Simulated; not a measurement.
Sensitivity of the gradients in ZnH6Se2O8 to the input

This input was run with an electronic-structure code:

```yaml
crystal:
  lattice:
    - [7.155, 0.0, 0.0]
    - [0.0, 6.888, 0.0]
    - [-4.0437475934, 0.0, 7.401382398]
  atoms:
    - { symbol: Zn, position: [0.0, 0.0, 0.0] }
    - { symbol: Zn, position: [0.0, 0.5, 0.5] }
    - { symbol: H, position: [0.2034, 0.8369, 0.5818] }
    - { symbol: H, position: [0.7966, 0.3369, 0.9182] }
    - { symbol: H, position: [0.7966, 0.1631, 0.4182] }
    - { symbol: H, position: [0.2034, 0.6631, 0.0818] }
    - { symbol: H, position: [0.5025, 0.5236, 0.7378] }
    - { symbol: H, position: [0.4975, 0.0236, 0.7622] }
    - { symbol: H, position: [0.4975, 0.4764, 0.2622] }
    - { symbol: H, position: [0.5025, 0.9764, 0.2378] }
    - { symbol: H, position: [0.1147, 0.7118, 0.8785] }
    - { symbol: H, position: [0.8853, 0.2118, 0.6215] }
    - { symbol: H, position: [0.8853, 0.2882, 0.1215] }
    - { symbol: H, position: [0.1147, 0.7882, 0.3785] }
    - { symbol: Se, position: [0.3234, 0.2294, 0.8749] }
    - { symbol: Se, position: [0.6766, 0.7294, 0.6251] }
    - { symbol: Se, position: [0.6766, 0.7706, 0.1251] }
    - { symbol: Se, position: [0.3234, 0.2706, 0.3749] }
    - { symbol: O, position: [0.0811, 0.3351, 0.3364] }
    - { symbol: O, position: [0.9189, 0.8351, 0.1636] }
    - { symbol: O, position: [0.9189, 0.6649, 0.6636] }
    - { symbol: O, position: [0.0811, 0.1649, 0.8364] }
    - { symbol: O, position: [0.8091, 0.2669, 0.4998] }
    - { symbol: O, position: [0.1909, 0.7669, 0.0002] }
    - { symbol: O, position: [0.1909, 0.7331, 0.5002] }
    - { symbol: O, position: [0.8091, 0.2331, 0.9998] }
    - { symbol: O, position: [0.2783, 0.0792, 0.2399] }
    - { symbol: O, position: [0.7217, 0.5792, 0.2601] }
    - { symbol: O, position: [0.7217, 0.9208, 0.7601] }
    - { symbol: O, position: [0.2783, 0.4208, 0.7399] }
    - { symbol: O, position: [0.3537, 0.0428, 0.7419] }
    - { symbol: O, position: [0.6463, 0.5428, 0.7581] }
    - { symbol: O, position: [0.6463, 0.9572, 0.2581] }
    - { symbol: O, position: [0.3537, 0.4572, 0.2419] }
kpoints:
  mp_grid: { grid: [4, 4, 4] }
scf:
  occupations: { method: fermi_dirac, width: 0.02 }
  mixing: { algorithm: msr1, beta: 0.5, ndim: 16 }
hamiltonian:
  xc: pbe
  pseudopotentials: { kind: paw }
output:
  forces: true
  stress: true
  populations: true
  efg:
    quadrupole_moments_barn: { Zn: 0.122, H: 0.00285783, O: -0.02558 }
    contact_densities: true
basis:
  ecutwfc: "250 eV"
```

It converged. Of its output the block on the nuclei alone is shown, without the SCF iterations, energies, forces and stress (one atom of each set):

```
--- PAW observables at the nuclei: V_zz in 10²¹ V/m², potentials from the cell's mean, atoms counted from 1 ---
  atom   1  Zn V_zz =    +1.582744   η = 0.4659   by run symmetry: allowed   C_q = +4.6690 MHz
            electrostatic potential = -3936.432396 V   contact ρ = 166580.610915 e/Å³
  atom   3  H  V_zz =    +3.714897   η = 0.0940   by run symmetry: allowed   C_q = +0.2567 MHz
            electrostatic potential = -35.957886 V   contact ρ = 2.928056 e/Å³
  atom   7  H  V_zz =    +3.543726   η = 0.1074   by run symmetry: allowed   C_q = +0.2449 MHz
            electrostatic potential = -35.746724 V   contact ρ = 2.846818 e/Å³
  atom  11  H  V_zz =    +3.127752   η = 0.1210   by run symmetry: allowed   C_q = +0.2161 MHz
            electrostatic potential = -36.049036 V   contact ρ = 2.799295 e/Å³
  atom  15  Se V_zz =   -35.395825   η = 0.3618   by run symmetry: allowed
            electrostatic potential = -4700.378652 V   contact ρ = 262902.348199 e/Å³
  atom  19  O  V_zz =   +12.777988   η = 0.1786   by run symmetry: allowed   C_q = -7.9035 MHz
            electrostatic potential = -615.947235 V   contact ρ = 2159.739531 e/Å³
  atom  23  O  V_zz =   -10.328859   η = 0.8250   by run symmetry: allowed   C_q = +6.3886 MHz
            electrostatic potential = -615.211797 V   contact ρ = 2155.505037 e/Å³
  atom  27  O  V_zz =   +12.210425   η = 0.1758   by run symmetry: allowed   C_q = -7.5524 MHz
            electrostatic potential = -615.960182 V   contact ρ = 2159.972985 e/Å³
  atom  31  O  V_zz =   -11.297649   η = 0.9451   by run symmetry: allowed   C_q = +6.9878 MHz
            electrostatic potential = -615.278305 V   contact ρ = 2158.113673 e/Å³
```

Question: Can these gradients be trusted, and how do they compare with a run on standard settings?

Answer: Not as converged values. Against the standard input the change is `basis.ecutwfc`: not typed → 250 eV; `scf.mixing.algorithm`: not typed → msr1; `scf.mixing.beta`: not typed → 0.5; `scf.mixing.ndim`: not typed → 16. A site carries the number of its first atom; V_zz in 10²¹ V/m².

```csv
site,V_zz standard,η standard,V_zz here,η here
Zn,1.66,0.47,1.58,0.47
H3,4.05,0.09,3.71,0.09
H7,3.88,0.10,3.54,0.11
H11,3.45,0.10,3.13,0.12
Se,-35.4,0.34,-35.4,0.36
O19,13.71,0.20,12.78,0.18
O23,-11.63,0.83,-10.33,0.82
O27,13.07,0.19,12.21,0.18
O31,-12.45,0.95,-11.30,0.95
```

The largest change of V_zz is on O23, from -11.63 to -10.33. In per cent, |V_zz| changes by -4 on Zn, -9 to -8 on H, 0 on Se, -11 to -7 on O (all sites that start above 0.5). SCF iterations: 9 and 10. New warnings: cutoff below recommended. In the changed run the cutoff of 250 eV lies below the one recommended for these PAW files, so its values aren't converged ones.

On the reference run: The calculated pressure of 7 GPa (PBE) comes largely from the unrelaxed atoms: it is 1.8 GPa once they are relaxed in the same cell. The largest force is 1.5 eV/Å, so the atoms aren't at the calculated equilibrium and relaxing them would move these values. The lattice is static: at room temperature water may turn and average the couplings of its hydrogen.

Cost: 3 timed runs behind this (inputs of 34 atoms) took 23 s to 2.5 min of wall time each, on 4 threads of Arm Neoverse V1. Launch command: `dft run input.yaml --threads 4 --pin off --max-ram 8192MiB --backend cpu --events-out ev --progress --plain --runs-dir out`. The hosts were shared, so the times are rough. The program was a development build.
